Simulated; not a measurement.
## TaRu: strain energy, fitted

TaRu, Pm-3m, a = 3.155 Å. The structure is a COD entry; whether it is the stable form wasn't checked. The program: r2SCAN, PAW, 500 eV, Γ-centred 14×14×14 mesh on 2 atoms, Gaussian smearing 0.10 eV; no spin polarisation. Series: equal strain along all axes, cell held, atoms fixed by symmetry; x is the strain in per cent. y is the free energy over the unstrained cell, V0 = 15.700 Å³/atom.

| x (%) | y (meV/atom) |
| --- | --- |
| -6.0 | 515.94 |
| -4.0 | ? |
| -2.0 | 50.10 |
| 0.0 | 0.00 |
| 2.0 | 44.32 |
| 4.0 | 166.30 |
| 6.0 | 351.31 |

Task: Fit y = c2 x² + c3 x³ to the other rows, turn c2 into a modulus, and predict the missing energy.

Result: Least squares on the rows shown. y = 12.032 x² − 0.38225 x³. In eV per unit strain² c2 is 120.3; the stiffness is B for this strain (E = 9/2 B V0 ε², shape held): 2 × 120.3 × 160.2 / (9 × 15.700) = 273 GPa. At x = -4.0 the fit asked for gives 216.98 meV/atom. The run gave 214.42 meV/atom, so the fit is 2.56 meV/atom too high, 0.5 % of the span of the series, against an rms of 1.04 meV/atom on the fitted rows. With a term in x⁴ added, a fit to the same known rows predicts 214.97 meV/atom, so most of the miss is curvature that the known rows already hold.

Spin–orbit coupling is left out, which can shift energies with elements as heavy as these.

Run times: 7 of the runs behind this (r2SCAN single point; inputs of 2 atoms) took 9.2 to 13 s of wall time each (median 11 s), on one thread (processor not recorded). Launch command: `dft run input.yaml --threads 1 --pin off --max-ram 1331MiB --backend cpu --events-out ev --progress --plain --runs-dir out`. The program was a development build.
